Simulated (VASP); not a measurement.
Crystal: In2Au.

```
In Au
1.0
     0.00000    3.25100    3.25100
     3.25100    0.00000    3.25100
     3.25100    3.25100    0.00000
In Au
2 1
Direct
  0.25000 0.25000 0.25000
  0.75000 0.75000 0.75000
  0.00000 0.00000 0.00000
```

```yaml
Program: VASP 6.6.1
Task: relaxation of cell and atoms
Functional: PBE
Potentials_or_basis: VASP PAW PBE potentials, release 64 (In_d, Au)
Cutoff: 600 eV
k_mesh: 10 × 10 × 10
Occupations: methfessel-paxton, width 0.1 eV
Spin: no spin polarisation
```

At the start: pressure 5.6 GPa; volume 22.91 Å³/atom.

Problem. Where does the relaxation end?

Solution. Over 3 steps the energy falls by 31.8 meV/atom and the volume is 24.92 Å³/atom (+8.8 %); space group Fm-3m (No. 225, to 0.05 Å).

Step by step:
| step | energy change (eV) | largest force (eV/Å) | pressure (GPa) | volume (Å³) |
| --- | --- | --- | --- | --- |
| 1 | 0.0000 | 0.0000 | 5.55 | 68.72 |
| 2 | -0.0865 | 0.0000 | -1.29 | 76.92 |
| 3 | -0.0954 | 0.0000 | 0.02 | 74.77 |

Final structure:
```
CELL_PARAMETERS angstrom
0.00000 3.34376 3.34376
3.34376 0.00000 3.34376
3.34376 3.34376 0.00000
ATOMIC_POSITIONS crystal
In 0.25000 0.25000 0.25000
In 0.75000 0.75000 0.75000
Au 0.00000 0.00000 0.00000
```

Time and hardware: the PBE cell relaxation behind this (3 atoms in its input) took 2.6 min of wall time on one MPI rank of AMD EPYC 9R45 (Zen 5). The command was `mpirun -np 1 vasp_std > vasp.out`. The host was shared, so the time is rough.
